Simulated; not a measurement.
A relaxation computed with an electronic-structure code, from input to last step.

```yaml
crystal:
  lattice:
    - [-2.3071687332, 2.3071687332, 5.7815342642]
    - [2.3071687332, -2.3071687332, 5.7815342642]
    - [2.3071687332, 2.3071687332, -5.7815342642]
  atoms:
    - { symbol: Sr, position: [0.0, 0.0, 0.0] }
    - { symbol: Al, position: [0.75, 0.25, 0.5] }
    - { symbol: Al, position: [0.25, 0.75, 0.5] }
    - { symbol: Al, position: [0.3828952548, 0.3828952548, 0.0] }
    - { symbol: Al, position: [0.6171047452, 0.6171047452, 0.0] }
basis:
  ecutwfc: 420
kpoints:
  mp_grid: { grid: [12, 12, 12] }
hamiltonian:
  xc: pbe
scf:
  occupations: { method: gaussian, width: 0.1 }
output:
  forces: true
  stress: true
  eigenvalues: true
relax:
  adjacent_minimum: "off"
  f_tol: 0.01
  max_steps: 30
  cell: { stress_tol: 0.1, fix: [volume] }
```

```bash
dft run input.yaml --threads 1 --pin off --max-ram 2560MiB --backend cpu --events-out ev --progress --plain --runs-dir out
```

Level of theory: DFT PBE, scalar-relativistic, plane waves, PAW.

The volume is held at 1.1 times that of the relaxed cell.

Of 4 frames 3 are shown, positions in Å and forces in eV/Å; the SCF threshold varies from step to step. Steps run on the plane waves of an earlier cell, with a Pulay correction in the pressure. The basis is chosen afresh for the last frame, the zero of the energies, and at times for earlier ones too; energy and pressure step there, also at an unchanged geometry.

```xyz
5
Lattice="-2.3072 2.3072 5.7815 2.3072 -2.3072 5.7815 2.3072 2.3072 -5.7815" Properties=species:S:1:pos:R:3:forces:R:3 pbc="T T T" step=1 free_energy_over_end_meV_per_atom=0.12 pressure_GPa=-4.19
Sr    0.0000    0.0000    0.0000    0.0000    0.0000    0.0000
Al    0.0000    2.3072    2.8908    0.0000    0.0000    0.0000
Al    2.3072    0.0000    2.8908    0.0000    0.0000    0.0000
Al    0.0000    0.0000    4.4274    0.0000    0.0000   -0.0527
Al    0.0000    0.0000    7.1356    0.0000    0.0000    0.0527
5
Lattice="-2.3110 2.3110 5.7624 2.3110 -2.3110 5.7624 2.3110 2.3110 -5.7624" Properties=species:S:1:pos:R:3:forces:R:3 pbc="T T T" step=2 free_energy_over_end_meV_per_atom=0.01 pressure_GPa=-4.14
Sr    0.0000    0.0000    0.0000    0.0000    0.0000    0.0000
Al    0.0000    2.3110    2.8812    0.0000    0.0000    0.0000
Al    2.3110    0.0000    2.8812    0.0000    0.0000    0.0000
Al    0.0000    0.0000    4.4038    0.0000    0.0000    0.0248
Al    0.0000    0.0000    7.1211    0.0000    0.0000   -0.0248
5
Lattice="-2.3103 2.3103 5.7657 2.3103 -2.3103 5.7657 2.3103 2.3103 -5.7657" Properties=species:S:1:pos:R:3:forces:R:3 pbc="T T T" step=4 free_energy_over_end_meV_per_atom=0.00 pressure_GPa=-4.15
Sr    0.0000    0.0000    0.0000    0.0000    0.0000    0.0000
Al    0.0000    2.3103    2.8829    0.0000    0.0000    0.0000
Al    2.3103    0.0000    2.8829    0.0000    0.0000    0.0000
Al    0.0000    0.0000    4.4089    0.0000    0.0000    0.0018
Al    0.0000    0.0000    7.1226    0.0000    0.0000   -0.0018
```

The run took 38 s on 1 thread of Intel(R) Xeon(R) 6975P-C (Granite Rapids) (shared host), peak memory 0.63 GiB.